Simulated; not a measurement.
Method: DFT PBE, scalar-relativistic, plane waves, PAW. All cells share a 420 eV cutoff and Γ-centred k meshes spaced at most about 0.3 Å⁻¹ (about 0.25 or finer for metals, 2π included). No spin polarisation.

Each guess is relaxed in cell and atoms at zero pressure, on a coarse mesh first where it starts far from rest and then on a converged one. The steps can't lower the symmetry of the start, but it can rise. Energies are static (0 K, no zero-point motion).

Two unrelaxed guesses for Be3P2:

A.

```
Be P
1.0
     3.32641    1.92050    2.71600
    -3.32641    1.92050    2.71600
     0.00000   -3.84100    2.71600
Be P
3 2
Direct
  0.00000 0.50000 0.00000
  0.50000 0.00000 0.00000
  0.00000 0.00000 0.50000
  0.75000 0.75000 0.75000
  0.25000 0.25000 0.25000
```

B.

```
Be P
1.0
     2.34098    1.35157    2.81299
    -2.34098    1.35157    2.81299
     0.00000   -2.70313    2.81299
Be P
3 2
Direct
  0.16127 0.83873 0.50000
  0.50000 0.16127 0.83873
  0.83873 0.50000 0.16127
  0.33498 0.33498 0.33498
  0.66502 0.66502 0.66502
```

Problem. Where do they end, and which end is lower?

Solution. B ends lower, by 0.46 eV/atom. A: R-3m at 20.8 Å³/atom → R-3m at 19.4 Å³/atom; B: R32 at 10.7 Å³/atom → R32 at 12.4 Å³/atom. Counting P atoms around Be (those within 1.25 times the shortest such distance or 1.15 times the sum of covalent radii), the end of A has Be 2 and the end of B has Be 4. End of A. Conventional cell: a = 6.098 Å, c = 9.017 Å. Be is surrounded by 2 P at 2.03 Å; P has 3 Be at 2.03 Å. End of B. Conventional cell: a = 5.594 Å, c = 6.872 Å. Be is surrounded by 4 P at 2.17–2.30 Å and 4 Be at 2.41–2.48 Å; around P lie 6 Be at 2.17–2.30 Å.

Ends held by symmetry can be saddle points. Neither end is the lowest form computed: that has space group Ia-3 (No. 206), is reached from a Materials Project cell and lies 78 meV/atom below the better end. Weakly bound directions are ill-defined at this level, which has no dispersion term (R-3m), and this can change margins and order among such cells. Some candidate types were left out of the draw beforehand, so a known form may be missing.
